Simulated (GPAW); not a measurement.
Runs of GPAW 26.7.0 on Ti2GaC. The structure is hexagonal, space group P6_3/mmc (No. 194). Conventional cell: a = 3.070 Å, b = 3.070 Å, c = 13.337 Å, α = 90.00°, β = 90.00°, γ = 120.00°. Around Ga (site symmetry -6m2) lie 6 Ti at 2.82 Å and 6 Ga at 3.07 Å. Around Ti (site symmetry 3m) lie 3 C at 2.11 Å. Around C (site symmetry -3m) lie 6 Ti at 2.11 Å. The cell comes from a database or a generator and needn't be the stable form of this composition.

```csv
task,level,potentials or basis,k mesh,band path,band points,gap on the mesh (eV),pressure (GPa),largest force (eV/Å)
single point,TB-mBJ,"GPAW PAW data sets for LDA (gpaw-data 1.2.1), pw",8 × 8 × 2,-,-,none,-,-
single point,PBEsol,"PAW data sets generated in the run's folder for this functional, pw",10 × 10 × 2,-,-,none,-3.2,0.27
band structure,LDA,"the program's PAW data sets (release 1.2.1) made for this functional, pw",7 × 7 × 2,"GMKGALHA,LM,KH",80,-,(b),0.41
band structure,PBEsol,"PAW data sets generated in the run's folder for this functional, pw",7 × 7 × 2,"GMKGALHA,LM,KH",80,-,-3.3,(a)
```

Alike in all rows: no spin polarisation; cell as given; cutoff (eV) 800; smearing fermi-dirac 0.05 eV.

Q: Fill in the values left out.

A: (a) 0.26; (b) -7.7.

Caveats: a model potential gives levels but no total energy (some runs); the PAW data sets were made with another functional, which shifts forces and pressure a little (some runs).

A k mesh can miss the band edges, and the runs leave out spin-orbit coupling on Ga.

A gap of «none» marks a metal or a gap under the smearing width.

Wall time of the runs with 8 atoms in the input: PBEsol single point, 4.8 min; LDA band structure, 10 min; PBEsol band structure, 12 min; TB-mBJ single point, 37 min. They ran on one thread of Arm Neoverse V1. Each time covers all that its run computed. The hosts were shared with other jobs.
